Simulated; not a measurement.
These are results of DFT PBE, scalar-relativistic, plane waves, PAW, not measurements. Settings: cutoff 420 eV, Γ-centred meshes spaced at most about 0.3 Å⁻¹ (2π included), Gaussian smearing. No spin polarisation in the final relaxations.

Temperature and zero-point effects are left out.

Two forms of SnF₂ were relaxed alike.

1.

```
CELL_PARAMETERS angstrom
5.26373 0.00000 0.00000
0.00000 5.30528 0.00000
0.00000 0.00000 8.58245
ATOMIC_POSITIONS crystal
Sn 0.75294 0.50469 0.12509
Sn 0.74706 0.49531 0.62509
Sn 0.25294 0.99531 0.87491
Sn 0.24706 0.00469 0.37491
F 0.01375 0.64127 0.95693
F 0.48625 0.35873 0.45693
F 0.51375 0.85873 0.04307
F 0.98625 0.14127 0.54307
F 0.89450 0.76141 0.29330
F 0.60550 0.23859 0.79330
F 0.39450 0.73859 0.70670
F 0.10550 0.26141 0.20670
```

2.

```
CELL_PARAMETERS angstrom
2.10817 1.21715 7.26123
-2.10817 1.21715 7.26123
0.00000 -2.43430 7.26123
ATOMIC_POSITIONS crystal
Sn 0.90689 0.90689 0.90689
Sn 0.09311 0.09311 0.09311
F 0.41227 0.41227 0.41227
F 0.58773 0.58773 0.58773
F 0.80651 0.80651 0.80651
F 0.19349 0.19349 0.19349
```

Task: Which would you expect to be lower, and how large is the difference?

Result: Cell 1 is lower, by 82 meV/atom. Cell 1 has space group P2_12_12_1 (No. 19), 20.0 Å³/atom and a gap of 3.31 eV on its mesh; cell 2 has space group R-3m (No. 166), 18.6 Å³/atom and a gap of 3.40 eV. Counting F atoms around Sn (those within 1.25 times the shortest such distance or 1.15 times the sum of covalent radii; a plus sign parts nearer from farther groups), cell 1 has Sn 2+2 and cell 2 has Sn 1+6. Origin: cell 1 is a cell as deposited in COD, relaxed; cell 2 was invented.

Weakly bound directions are ill-defined at this level, which has no dispersion term (R-3m), and this can change margins and order among such cells. Kohn–Sham gaps at this level usually fall short of measured ones. Cells relaxed within their symmetry can be saddle points.

Of two of the runs behind this (PBE cell relaxation; inputs of 6 to 12 atoms), the shorter took 48 s of wall time and the longer 4.2 min, on one thread of Intel Xeon 6975P-C (Granite Rapids). Launch command: `dft run input.yaml --threads 1 --pin off --max-ram 2560MiB --backend cpu --events-out ev --progress --plain --runs-dir out`. The hosts were shared, so the times are rough. The program was a development build.
